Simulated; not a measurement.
Runs of the program on TiAu. Symmetry: P4/nmm, No. 129, tetragonal system. The conventional cell has a = 3.322 Å, b = 3.322 Å, c = 6.103 Å, α = 90.00°, β = 90.00°, γ = 90.00°. Around Au (site symmetry 4mm) lie 6 Ti at 2.72 to 3.08 Å and 4 Au at 2.90 Å. Ti (site symmetry 4mm) is surrounded by 6 Au at 2.72 to 3.08 Å and 4 Ti at 2.87 Å. Measurements of this composition are mostly on another form, of space group No. 51.

```tsv
level	gap on the mesh (eV)	pressure (GPa)	relaxed volume (Å³/atom)
PBEsol+D3(BJ)	none	0.0	15.81
PBEsol	none	0.0	16.44
PBEsol+D4	none	0.0	(a)
PBEsol+D3(BJ)-ATM	none	0.0	15.98
```

Alike in all rows: task relaxation of cell and atoms; potentials or basis built-in PAW; no spin polarisation; cell relaxed; k mesh 8 × 8 × 5; cutoff (eV) 420; smearing fermi-dirac 0.05 eV.

Task: Fill in the values left out.

Result: (a) 16.21.

Caveats: the plane-wave basis is chosen anew once the cell has moved, so the energies of steps on either side of that aren't comparable; the PAW data sets come from PBE, with cores solved anew for the run's functional, which leaves a small shift of forces and pressure; pairwise dispersion overbinds metals, which lowers pressure and volume (some runs).

A k mesh can miss the band edges, and the runs leave out spin-orbit coupling on Au.

A gap of «none» marks a metal or a gap under the smearing width.

Time and hardware: 4 timed runs behind this (inputs of 4 atoms) took 12 to 13 s of wall time each, on 2 threads of Intel Xeon 6975P-C (Granite Rapids). For example: PBEsol+D4 cell relaxation, 12 s; PBEsol cell relaxation, 13 s; PBEsol+D3(BJ) cell relaxation, 13 s. The times give a sense of scale, and aren't a controlled comparison. The hosts were shared, and the program was a development build.
